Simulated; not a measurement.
# TiS2 (P-3m1): reference runs

Aim: a first look at TiS2 with PBE, on the cell as given and on a disturbed one.

Everything below comes from runs of the program. Logs are shortened: lines on timing, memory, paths and dates and some standing lists are left out, and cuts for length are marked.

### 1 The structure

Symmetry: P-3m1, No. 164, trigonal system. Conventional cell: a = 3.412 Å, b = 3.412 Å, c = 5.695 Å, α = 90.00°, β = 90.00°, γ = 120.00°. Ti (site symmetry -3m) has 6 S at 2.43 Å as nearest neighbours. Around S (site symmetry 3m) lie 3 Ti at 2.43 Å.

### 2 Single point, PBE

input.yaml

```yaml
crystal:
  lattice:
    - [3.412, 0.0, 0.0]
    - [-1.706, 2.9548786777, 0.0]
    - [0.0, 0.0, 5.695]
  atoms:
    - { symbol: Ti, position: [0.0, 0.0, 0.0] }
    - { symbol: S, position: [0.6666666667, 0.3333333333, 0.75] }
    - { symbol: S, position: [0.3333333333, 0.6666666667, 0.25] }
hamiltonian:
  xc: pbe
  pseudopotentials: { kind: paw }
kpoints:
  mp_grid: { grid: [9, 9, 5] }
scf:
  occupations: { method: fermi_dirac, width: 0.05 }
output:
  forces: true
  stress: true
  eigenvalues: true
  write_density: true
  write_potential: true
  elf: true
  volumetric_format: npy
```

Potentials or basis: built-in PAW.

Run with:

```console
> dft run input.yaml --threads 2 --pin off --max-ram 5120MiB --backend cpu --events-out ev --progress --plain --runs-dir out
```

What it wrote:

```text
Warning: RAYON_NUM_THREADS=2 ignored (pool sized by the plan → 2); use --threads N
Engine: dft, x86_64-unknown-linux-gnu
Pseudopotentials: kind: paw
Pseudopotential: Ti, paw, valence charge 12, recommended cutoff 420 eV (normal), Ti.paw
Pseudopotential: S, paw, valence charge 6, recommended cutoff 420 eV (normal), S.paw
Functional definition: PBE
  parameter kappa = 0.804
  parameter beta = 0.06672455060314922
  exchange = pbe_x(kappa = kappa, mu = beta*pi^2/3)
  correlation = pbe_c(beta = beta)
Crystal: 3 atoms, lattice volume = 57.417 Å³
Basis set: ecut = 420 eV, 1123 PW (Γ), exchange–correlation on 48×48×80 points (8 copies of the dense FFT grid, shifted against one another)
Bands: 16, of which v1, the nominal top of the filled ones, is band 12 counted from 1 (11 counted from 0)
Symmetry: 12 space group operations
Space group: P-3m1 (ITA 164), of the structure as read, at distance tolerance 3.9e-5 Å
k-points: 50 of 405
Non-local potential: Ti, projectors of the file, l = 0: 3, l = 1: 2, l = 2: 3, l = 3: 1
Non-local potential: S, projectors of the file, l = 0: 2, l = 1: 2, l = 2: 2
PAW form: soft (Blöchl's): semilocal exchange-correlation on the pseudo side does not see the compensation charge
PAW one-centre angular grid: Ti, 590 points (default); XC on 64 Gauss nodes
PAW one-centre angular grid: S, 110 points (default); XC on 64 Gauss nodes
Initial density: superposition of atomic densities (neutral atoms: chi_scale 0, normalization atom), corrected by the library's trained network
Initial wavefunctions: pseudopotential atomic-orbital guess
Functional: x = pbe(κ = 0.804, μ = 0.2195149727645171), c = pbe(β = 0.06672455060314922)
SCF iter   1: F=—  HF=-4307.666182 eV  |F-HF|=—  |Δ(HF+E_count)|=         —  Δρ=3.50e-3  dr2=1.23e-2  ethr=1.77e-3  ⟨swp⟩=5.0  Hψ=4325  notcnv=0
preconditioner: auto → Kerker (q_TF=auto, 2.359 Å⁻¹)  [metal: Δε(μ)=0.046 eV  Ē_g=7.004 eV  σ=0.050 eV  W_gap=0.22  n_scr=10 (ndim 8)  ℏωp=19.6 eV  f_vac=0.009  D(μ)=0.54/eV (n_scr^D=2)]
SCF iter   2: F=—  HF=-4307.664935 eV  |F-HF|=—  |Δ(HF+E_count)|=   1.25e-3  Δρ=1.70e-3  dr2=3.08e-3  ethr=5.14e-5  ⟨swp⟩=1.2  Hψ=1210  notcnv=0
SCF iter   3: F=—  HF=-4307.664874 eV  |F-HF|=—  |Δ(HF+E_count)|=   6.14e-5  Δρ=2.00e-4  dr2=6.70e-5  ethr=1.29e-5  ⟨swp⟩=2.0  Hψ=886  notcnv=0
SCF iter   4: F=—  HF=-4307.664901 eV  |F-HF|=—  |Δ(HF+E_count)|=   2.71e-5  Δρ=6.74e-5  dr2=4.13e-6  ethr=2.79e-7  ⟨swp⟩=2.3  Hψ=1104  notcnv=0
SCF iter   5: F=—  HF=-4307.664901 eV  |F-HF|=—  |Δ(HF+E_count)|=   6.72e-7  Δρ=1.91e-5  dr2=5.97e-7  ethr=1.72e-8  ⟨swp⟩=2.0  Hψ=1085  notcnv=0
SCF iter   6: F=-4307.664902 eV  HF=-4307.664902 eV  |F-HF|=6.50e-9  |Δ(HF+E_count)|=   1.98e-7  Δρ=5.26e-6  dr2=3.59e-8  ethr=4.17e-10  ⟨swp⟩=8.0  Hψ=4847  notcnv=0
SCF 1 converged in 6 iterations: F = -4307.664902 eV  dr2 = 3.59e-8
SCF converged after 6 iterations
Free energy (F): -4307.664902 eV
Harris-Foulkes:  -4307.664902 eV  (|F-HF|=6.50e-9)
Internal energy: -4307.659815 eV  (E = F + TS)
E sigma→0 (E₀):  -4307.662358 eV
Entropy (-TS):   -0.005087 eV (-1.696 meV/atom)
Fermi energy:    7.804236 eV
--- Per-component energies (eV) ---
  E_band       = -214.786520
  E_kinetic    = 485.007183
  E_local      = -1567.967426  (includes V_loc(G=0)·N_el)
  E_nonlocal   = 62.737957
  E_hartree    = 640.816820
  E_xc         = -292.375551
  E_vxc        = -297.715045  (∫ρ·V_xc dr)
  E_paw        = -2246.777464  (= ΣΔE_a)
  E_vpaw       = -178.486668  (= ΣTr[D̂ρ^β])
  E_aug_tail   = 0.000133  (compensation charges beyond the density's cutoff)
  E_ewald      = -1389.101467
  E_smearing   = -0.005087  (= −TS)
  E_closure    = -0.000000  (closes the sum)
  Σ components = -4307.664902   (vs F -4307.664902, Δ=0.00e0)
--- Forces (eV/Å), atoms counted from 1 ---
  atom   1  Ti    -0.00000000     0.00000000     0.00000000
  atom   2  S      0.00000000    -0.00000000     0.13313753
  atom   3  S     -0.00000000     0.00000000    -0.13313753
  max |Σ_I F_I| component: 1.85e-17 eV/Å
--- Stress (GPa, compression-positive) ---
        0.050324       0.000000       0.000000
        0.000000       0.050324      -0.000000
        0.000000      -0.000000       1.065214
  P = ⅓ Tr σ = 0.3886 GPa (3.886 kbar)
--- Band table (eV; the first three rows and the last of 50) ---
  k-point 0: bands = ["-49.8318", "-26.0600", "-26.0168", "-26.0168", "-5.9537", "-4.2710", "2.4711", "5.0299", "5.0299", "7.7734", "7.8690", "7.8690", "8.2935", "8.2935", "8.7093", "11.2387"]
  k-point 1: bands = ["-49.8318", "-26.0601", "-26.0168", "-26.0168", "-5.8572", "-4.4448", "2.8448", "5.0450", "5.0450", "6.9427", "7.8059", "7.8059", "8.2881", "8.2881", "9.0518", "11.3414"]
  k-point 2: bands = ["-49.8318", "-26.0602", "-26.0168", "-26.0168", "-5.6352", "-4.7836", "3.7244", "5.0703", "5.0703", "5.6776", "7.7090", "7.7090", "8.2776", "8.2776", "9.2721", "11.5084"]
  k-point 49: bands = ["-49.8185", "-26.1052", "-26.1052", "-26.0315", "-4.0715", "-4.0715", "3.4456", "3.4456", "3.9124", "4.8693", "5.5664", "5.5664", "8.9716", "9.2912", "9.2912", "11.3610"]
```

rho_z.tsv:

```text
# z_ang	rho[e/angstrom^3]
# format = dft-planar-average/11
# lattice	3.412000000	0.000000000	0.000000000
# lattice	-1.706000000	2.954878678	0.000000000
# lattice	0.000000000	0.000000000	5.695000000
# sites	3
# site	22	0.000000000	0.000000000	0.000000000
# site	16	1.706000000	0.984959559	4.271250000
# site	16	0.000000000	1.969919118	1.423750000
0.000000	1.128233e0
0.142375	1.077838e0
0.284750	9.313448e-1
0.427125	7.258838e-1
0.569500	5.405940e-1
0.711875	4.395039e-1
[... 32 lines left out ...]
5.410250	9.313448e-1
5.552625	1.077838e0
```

It took 2.8 s on 2 threads of Intel Xeon Platinum 8175M at 2.50GHz (Skylake/Cascade Lake), shared host; peak memory 0.44 GiB.

Results:

| Item | Value |
| --- | --- |
| Free energy | -4307.6649 eV |
| Pressure | 0.4 GPa |
| Largest force | 0.133 eV/Å |
| Band gap on the k mesh | none (metal or under the smearing width) |

Forces in eV/Å, atoms in the order of the input:
```
Ti   0.000  0.000  0.000
S    0.000  0.000  0.133
S    0.000  0.000 -0.133
```

Stress tensor (GPa, compression positive):
```
0.05 0.00 0.00
0.00 0.05 0.00
0.00 0.00 1.07
```

Levels at points of the mesh, in eV from the Fermi level:
```
           k point  band 9  band 10  band 11  band 12  band 13  band 14  band 15  band 16
(0.00, 0.00, 0.00)   -2.77    -0.03     0.06     0.06     0.49     0.49     0.91     3.43
```

### 3 Single point, PBE (atoms moved at random, drawn with an rms of 0.05 Å)

input.yaml

```yaml
crystal:
  lattice:
    - [3.412, 0.0, 0.0]
    - [-1.706, 2.9548786777, 0.0]
    - [0.0, 0.0, 5.695]
  atoms:
    - { symbol: Ti, position: [0.017796, -0.002728, -0.000224] }
    - { symbol: S, position: [0.669404, 0.332651, 0.749459] }
    - { symbol: S, position: [0.339829, 0.659527, 0.255537] }
hamiltonian:
  xc: pbe
  pseudopotentials: { kind: paw }
kpoints:
  mp_grid: { grid: [9, 9, 5] }
scf:
  occupations: { method: fermi_dirac, width: 0.05 }
output:
  forces: true
  stress: true
  eigenvalues: true
```

Potentials or basis: built-in PAW.

Run with:

```console
> dft run input.yaml --threads 2 --pin off --max-ram 5120MiB --backend cpu --events-out ev --progress --plain --runs-dir out
```

Run time: 10 s. Hardware: 2 threads of Intel Xeon Platinum 8175M at 2.50GHz (Skylake/Cascade Lake), shared host; peak memory 0.56 GiB.

Results (log left out):

| Property | Result |
| --- | --- |
| Free energy | -4307.6521 eV |
| Pressure | -0.5 GPa |
| Largest force | 0.453 eV/Å |
| Band gap on the k mesh | none (metal or under the smearing width) |

Forces on the atoms (eV/Å):
```
Ti  -0.062 -0.008  0.215
S    0.112 -0.047  0.232
S   -0.050  0.055 -0.447
```

Stress tensor (GPa, compression positive):
```
-0.70  0.19 -0.61
 0.19 -0.53  0.38
-0.61  0.38 -0.42
```

Levels at points of the mesh, in eV from the Fermi level:
| k point | band 10 | band 11 | band 12 | band 13 | band 14 | band 15 |
| --- | --- | --- | --- | --- | --- | --- |
| (0.00, 0.00, 0.00) | -0.01 | 0.04 | 0.06 | 0.56 | 0.58 | 0.89 |
